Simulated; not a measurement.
EuAl2Ge2:

```
Eu Ge Al
1.0
     4.21400    0.00000    0.00000
    -2.10700    3.64943    0.00000
     0.00000    0.00000    7.32000
Eu Ge Al
1 2 2
Direct
  0.00000 0.00000 0.00000
  0.66667 0.33333 0.73160
  0.33333 0.66667 0.26840
  0.66667 0.33333 0.36170
  0.33333 0.66667 0.63830
```

```yaml
Program: an electronic-structure code
Task: relaxation of cell and atoms
Functional: LDA
Potentials_or_basis: built-in PAW
Cutoff: "420 eV (not typed: the program's choice for these potentials)"
k_mesh: 7 × 7 × 4
Occupations: fermi-dirac, width 0.05 eV
Spin: collinear spin, ferromagnetic start
Starting_moments: "[7.0, 0.0, 0.0, 0.0, 0.0] μB"
```

At the start: volume 22.51 Å³/atom.

Q: Where does the relaxation end?

A: It ends after 5 steps and the volume is 20.71 Å³/atom (-8.0 %); space group P-3m1 (No. 164, to 0.05 Å); moment 6.82 μB per cell.

The path:
```csv
step,energy change (eV),largest force (eV/Å),volume (Å³)
1,0.0000,0.2647,112.57
2,-0.1928,0.0353,103.95
3,-0.1987,0.0232,103.35
4,-0.1988,0.0019,103.55
5,-0.1963,0.0021,103.55
```

Final structure:
```
CELL_PARAMETERS angstrom
4.17235 0.00000 0.00000
-2.08617 3.61336 0.00000
0.00000 0.00000 6.86841
ATOMIC_POSITIONS crystal
Eu 0.00000 0.00000 0.00000
Ge 0.66667 0.33333 0.74126
Ge 0.33333 0.66667 0.25874
Al 0.66667 0.33333 0.36480
Al 0.33333 0.66667 0.63520
```

Caveat: the plane-wave basis is chosen anew once the cell has moved, so the energies of steps on either side of that aren't comparable; without U or exact exchange the f levels are misplaced, which can close gaps and shift moments and volumes; the PAW data sets come from PBE, with cores solved anew for the run's functional, which leaves a small shift of forces and pressure.

Timing: the LDA cell relaxation behind this (5 atoms in its input) took 39 s of wall time on 2 threads of Intel Xeon Platinum 8259CL (Skylake/Cascade Lake), with a peak memory of 0.58 GiB. The command was `dft run input.yaml --threads 2 --pin off --max-ram 5632MiB --backend cpu --events-out ev --progress --plain --runs-dir out`. The host was shared, and the program was a development build.
